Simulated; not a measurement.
**Li3Pd: what symmetry allows forces and stress to be**

```
CELL_PARAMETERS angstrom
-1.99571 2.14353 3.71555
1.99571 -2.14353 3.71555
2.01128 2.15910 -3.71555
ATOMIC_POSITIONS crystal
Li 0.74728 0.25424 0.51208
Li 0.25784 0.76479 0.51208
Li 0.50015 0.43985 0.93999
Pd 0.99473 0.04112 0.03585
```

The calculation used DFT PBE, scalar-relativistic, plane waves, PAW.

Plane waves to 420 eV, a k mesh through Γ of 12×12×12 on the computed 4-atom cell and Gaussian smearing (0.10 eV); no spin polarisation.

This distorted cell has space group Cm, with 2 operations.

Question: Without a calculation: in which directions can each atom feel a force?

Answer: A force must be left unchanged by every operation that keeps its atom in place, so it lies in the space that those operations leave fixed. Atoms that the group maps onto each other feel forces of one size.
```csv
atom,site symmetry,operations at the site,equivalent to atom,allowed force (Cartesian)
Li1,1,1,1,any direction
Li2,1,1,1,any direction
Li3,m,2,3,"in the plane normal to (0.00, 0.00, 1.00)"
Pd4,m,2,4,"in the plane normal to (0.00, 0.00, 1.00)"
```

That leaves 7 independent force components of 12, tied by 2 conditions that the forces sum to zero, so 5 remain. A relaxation in this cell that keeps the symmetry moves the atoms in these directions alone.

Question: And the stress tensor?

Answer: It must be invariant under the point group, which leaves 4 independent components: yz, xz vanish.

Question: Do the computed values obey this?

Answer: Yes. Forces (eV/Å):
```
Li1 -0.107 -0.028  0.209
Li2 -0.107 -0.028 -0.209
Li3  0.622 -0.020  0.000
Pd4 -0.407  0.076  0.000
```

Stress (GPa, compression positive, xx yy zz yz xz xy): -0.52 -2.85 -1.80 0.00 0.00 -0.21. The program imposes the same operations on density, forces and stress, so this confirms the analysis and is no independent test of the calculation.

Time and hardware: the PBE single point behind this (4 atoms in its input) took 40 s on one thread (processor not recorded). The program was a development build.
